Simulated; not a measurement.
A surface is cut from this relaxed crystal of TiO$_{2}$:

```
CELL_PARAMETERS angstrom
4.59125 0.00000 0.00000
0.00000 4.59125 0.00000
0.00000 0.00000 2.93899
ATOMIC_POSITIONS crystal
Ti 0.00000 0.00000 0.00000
Ti 0.50000 0.50000 0.50000
O 0.30444 0.30444 0.00000
O 0.19556 0.80444 0.50000
O 0.69556 0.69556 0.00000
O 0.80444 0.19556 0.50000
```

Miller indices refer to the conventional cell of P4_2/mnm (No. 136), a = 4.591 Å, b = 4.591 Å, c = 2.939 Å, α = 90.00°, β = 90.00°, γ = 90.00°. The bulk's gap is 1.87 eV.

The calculation used DFT PBEsol, scalar-relativistic, plane waves, PAW. Cutoff 420 eV, Gaussian smearing of 0.05 eV, no spin polarisation. A dipole correction acts along the normal.

A relaxed slab with low-index faces, about a nanometre thick, has these properties:

```yaml
Surface_energy_mean_of_both_faces: 0.53 J/m²
Gap_of_the_slab_on_the_mesh: 2.10 eV
Bulk_valence_band_top_under_the_vacuum_level: 6.62 eV
Bulk_conduction_band_bottom_under_the_vacuum_level: 4.76 eV
```

(1) Which low-index plane was cut, and which atoms end it?

An odd mesh misses points on the zone edge, so a gap read on it can be too wide.

Results:

(1) The (110) plane, with O in the top plane and O in the bottom one as cut, before relaxation. The planes from bottom to top: O, Ti2O2, O, O, Ti2O2, O, O, Ti2O2, O, O, Ti2O2, O.

Timing: 4 of the runs behind this (inputs of 6 to 24 atoms) needed 10 s to 8.6 min of wall time each, on 1 to 2 threads of Intel Xeon Platinum 8259CL (Skylake/Cascade Lake) or Intel Xeon Platinum 8488C (Sapphire Rapids). The hosts were shared, so the times are rough. The program was a development build.
